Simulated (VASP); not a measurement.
The system is TlBi2.

```
CELL_PARAMETERS angstrom
5.70866 0.00000 0.00000
-2.85433 4.94385 0.00000
0.00000 0.00000 3.39376
ATOMIC_POSITIONS crystal
Tl 0.00000 0.00000 0.00000
Bi 0.66667 0.33333 0.50000
Bi 0.33333 0.66667 0.50000
```

The cell is a database's computed one.

```yaml
Program: VASP 6.6.1
Task: relaxation of cell and atoms
Functional: PBEsol
Potentials_or_basis: VASP PAW PBE potentials, release 64 (Tl_d, Bi_d)
Cutoff: 600 eV
k_mesh: 9 × 9 × 12
Occupations: gaussian, width 0.1 eV
Spin: no spin polarisation
```

At the start: pressure -1.8 GPa; volume 31.93 Å³/atom.

**Question.** Where does the relaxation end?

**Answer.** Over 5 steps the energy falls by 8.3 meV/atom and the volume is 30.61 Å³/atom (-4.1 %); space group P6/mmm (No. 191, to 0.05 Å).

The path:
```
step  energy change (eV)  largest force (eV/Å)  pressure (GPa)  volume (Å³)
   1              0.0000                0.0000           -1.84        95.78
   2             -0.0227                0.0000            0.60        90.77
   3             -0.0245                0.0000            0.03        91.79
   4             -0.0249                0.0000            0.01        91.81
   5             -0.0250                0.0000            0.00        91.83
```

Final structure:
```
CELL_PARAMETERS angstrom
5.65217 0.00000 0.00000
-2.82609 4.89493 0.00000
0.00000 0.00000 3.31920
ATOMIC_POSITIONS crystal
Tl 0.00000 0.00000 0.00000
Bi 0.66667 0.33333 0.50000
Bi 0.33333 0.66667 0.50000
```

Caveat: the PAW data sets were made with another functional, which shifts forces and pressure a little.

The PBEsol cell relaxation behind this (3 atoms in its input) needed 13 min of wall time on one MPI rank of Intel Xeon Platinum 8488C (Sapphire Rapids). Command: `mpirun -np 1 vasp_std > vasp.out`. The host was shared with other jobs.
